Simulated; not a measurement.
BPO4:

```xyz
6
Lattice="-2.1660 2.1660 3.3200 2.1660 -2.1660 3.3200 2.1660 2.1660 -3.3200" Properties=species:S:1:pos:R:3 pbc="T T T"
P     0.0000    0.0000    0.0000
O     3.2057    0.5978   -0.8698
O     1.5682    1.0397    4.1898
O    -1.0397    1.5682    2.4502
O     0.5978    1.1263    0.8698
B     0.0000    2.1660    1.6600
```

```yaml
Program: an electronic-structure code
Task: relaxation of cell and atoms
Functional: LDA
Potentials_or_basis: built-in PAW
Cutoff: "420 eV (not typed: the program's choice for these potentials)"
k_mesh: 9 × 9 × 9
Occupations: fermi-dirac, width 0.05 eV
Spin: no spin polarisation
```

At the start: volume 10.38 Å³/atom.

**Question.** How do energy, volume and symmetry change on relaxing?

**Answer.** It ends after 9 steps and the volume is 10.26 Å³/atom (-1.2 %); space group I-4 (No. 82, to 0.05 Å).

Step by step:
```csv
step,energy change (eV),largest force (eV/Å),volume (Å³)
1,0.0000,1.3324,62.30
2,-0.0396,0.6582,62.29
3,-0.0578,0.1096,61.89
4,-0.0589,0.0814,61.88
5,-0.0613,0.0110,61.70
6,-0.0615,0.0015,61.67
7,-0.0575,0.0016,61.67
8,-0.0581,0.0008,61.58
9,-0.0576,0.0008,61.58
```

Final structure:
```
CELL_PARAMETERS angstrom
-2.15634 2.15634 3.31071
2.15634 -2.15634 3.31071
2.15634 2.15634 -3.31071
ATOMIC_POSITIONS crystal
P 0.00000 0.00000 0.00000
O 0.01467 0.61323 0.88200
O 0.86733 0.98533 0.59856
O 0.73123 0.13267 0.11800
O 0.38677 0.26877 0.40144
B 0.75000 0.25000 0.50000
```

Caveat: the plane-wave basis is chosen anew once the cell has moved, so the energies of steps on either side of that aren't comparable; the pressure holds a Pulay correction of +1.1 GPa for the finite cutoff; the PAW data sets come from PBE, with cores solved anew for the run's functional, which leaves a small shift of forces and pressure.

The LDA cell relaxation behind this (6 atoms in its input) took 2.7 min (wall time) on 2 threads of Intel Xeon at 2.5 GHz (Skylake/Cascade Lake), with a peak memory of 0.48 GiB. The command was `dft run input.yaml --threads 2 --pin off --max-ram 5632MiB --backend cpu --events-out ev --progress --plain --runs-dir out`. The host was shared, so the time is rough. The program was a development build.
